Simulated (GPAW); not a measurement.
Au:

```xyz
2
Lattice="1.4113 -2.5559 0.0000 1.4113 2.5559 0.0000 0.0000 0.0000 4.8932" Properties=species:S:1:pos:R:3 pbc="T T T"
Au    1.4113    0.8451    1.2233
Au    1.4113   -0.8451    3.6699
```

This isn't the form of Au at room conditions, which is fcc.

| Item | Value |
| --- | --- |
| Program | GPAW 26.7.0 |
| Task | relaxation of cell and atoms |
| Functional | PBEsol |
| Dispersion | D3 |
| Potentials or basis | PAW data sets generated in the run's folder for this functional |
| Cutoff | 600 eV |
| Basis | pw |
| k mesh | 8 × 8 × 4 |
| Occupations | fermi-dirac, width 0.05 eV |
| Spin | no spin polarisation |

At the start: pressure -6.7 GPa; volume 17.65 Å³/atom.

**Question.** How do energy, volume and symmetry change on relaxing?

**Answer.** Over 13 steps the energy falls by 26.1 meV/atom and the volume is 16.88 Å³/atom (-4.3 %); space group Cmcm (No. 63, to 0.05 Å).

Step by step:
```csv
step,energy change (eV),largest force (eV/Å),pressure (GPa),volume (Å³)
1,0.0000,0.0049,-6.73,35.30
2,-0.0205,0.0078,-4.46,34.75
3,-0.0361,0.0225,0.76,33.67
4,-0.0374,0.0231,0.36,33.74
5,-0.0440,0.0503,-1.18,34.01
6,-0.0462,0.0746,-0.92,33.95
7,-0.0474,0.0915,-0.09,33.79
8,-0.0477,0.0902,0.17,33.74
9,-0.0491,0.0749,0.92,33.60
10,-0.0505,0.0443,1.24,33.54
11,-0.0517,0.0067,0.85,33.61
12,-0.0521,0.0022,0.18,33.73
13,-0.0522,0.0006,0.00,33.77
```

Final structure:
```
CELL_PARAMETERS angstrom
1.38274 -2.60335 0.00000
1.38274 2.60335 0.00000
0.00000 0.00000 4.69027
ATOMIC_POSITIONS crystal
Au 0.34512 0.65488 0.25000
Au 0.65488 0.34512 0.75000
```

Caveat: with this Au data set, volumes or pressures lay over 1.5 % or 2 GPa off other programs in two to four cells of ten; the real-space grid changes only in steps as the cell moves; pairwise dispersion overbinds metals, which lowers pressure and volume.

Timing: the PBEsol+D3 cell relaxation behind this (2 atoms in its input) took 4.1 min on one thread of Intel Xeon 6975P-C (Granite Rapids). The host was shared with other jobs.
